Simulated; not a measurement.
# TiAu: under pressure

The task here is to estimate one member of a computed series from the others.

Program: an electronic-structure code. Level of theory: DFT PBEsol, scalar-relativistic, plane waves, PAW. These are calculated values, not measurements.

1 further run of the same task is left out (set aside as unsound or not needed).

### Starting point

Symmetry: Pm-3m, No. 221, cubic system. The conventional cell has a = 3.218 Å, b = 3.218 Å, c = 3.218 Å, α = 90.00°, β = 90.00°, γ = 90.00°. Around Ti (site symmetry m-3m) lie 8 Au at 2.79 Å. Au (site symmetry m-3m) has 8 Ti at 2.79 Å as nearest neighbours.

Coordinates:

```
Ti Au
1.0
     3.21784    0.00000    0.00000
     0.00000    3.21784    0.00000
     0.00000    0.00000    3.21784
Ti Au
1 1
Cartesian
  1.6089 1.6089 1.6089
  0.0000 0.0000 0.0000
```

It is the result of an earlier relaxation at this level (volume 16.66 Å³/atom; gap on the mesh: none (metal)).

Set-up of the first run:

Input file input.yaml:

```yaml
crystal:
  lattice:
    - [3.2483210022, 0.0, 0.0]
    - [0.0, 3.2483210022, 0.0]
    - [0.0, 0.0, 3.2483210022]
  atoms:
    - { symbol: Ti, position: [0.5, 0.5, 0.5] }
    - { symbol: Au, position: [0.0, 0.0, 0.0] }
basis:
  ecutwfc: 420
kpoints:
  mp_grid: { grid: [14, 14, 14] }
hamiltonian:
  xc: pbesol
scf:
  occupations: { method: gaussian, width: 0.1 }
output:
  forces: true
  stress: true
  eigenvalues: true
relax:
  adjacent_minimum: "off"
  f_tol: 0.008
  max_steps: 50
  cell: { stress_tol: 0.08, p_target: -3.0 }
```

Launch:

```sh
dft run input.yaml --threads 1 --pin off --max-ram 1331MiB --backend cpu --events-out ev --progress --plain --runs-dir out
```

Among the steps run: Relaxing at -3 GPa; Relaxing at 3 GPa; Relaxing at 8 GPa; Target pressure 15 GPa; Relaxing at 30 GPa; Relaxing at 60 GPa.

One of the session's tables, all rows but one given; the rest of the session is left out.

Lengths are those of the vectors of the cell that was run:

| P (GPa) | V (Å³/atom) | a (Å) | b (Å) | c (Å) | ΔH (eV/atom) |
| --- | --- | --- | --- | --- | --- |
| -3 | 16.99 | 3.239 | 3.239 | 3.239 | -0.315 |
| 0 | 16.66 | 3.218 | 3.218 | 3.218 | 0.000 |
| 3 | 16.37 | 3.199 | 3.199 | 3.199 | 0.309 |
| 8 | 15.93 | 3.170 | 3.170 | 3.170 | 0.813 |
| 15 | 15.41 | 3.135 | 3.135 | 3.135 | 1.497 |
| 30 | ? | ? | ? | ? | ? |
| 60 | 13.31 | 2.986 | 2.986 | 2.986 | 5.494 |

**Question.** Estimate the row for P (GPa) = 30.

Worked estimate for «V (Å³/atom)». A straight line through the neighbours (15, 15.41) and (60, 13.31) gives 15.41 + (13.31 − 15.41) × (30 − 15) / (60 − 15) = 14.71; a parabola fitted to 3 rows on both sides gives 14.47.

As computed: V (Å³/atom): 14.53; a (Å): 3.075; b (Å): 3.075; c (Å): 3.075; ΔH (eV/atom): 2.896. In «V (Å³/atom)» the line misses by +0.18 and the parabola by -0.06.

ΔH is E + PV over the energy at zero pressure; a, b and c are the vectors of the computed cell. 

Time and hardware: 7 timed runs behind this (inputs of 2 atoms) took 19 to 21 s of wall time each (median 21 s), on one thread of Arm Neoverse V2 (where recorded). Of these: PBEsol cell relaxation, 21 s. Some hosts were shared, and the program was a development build.
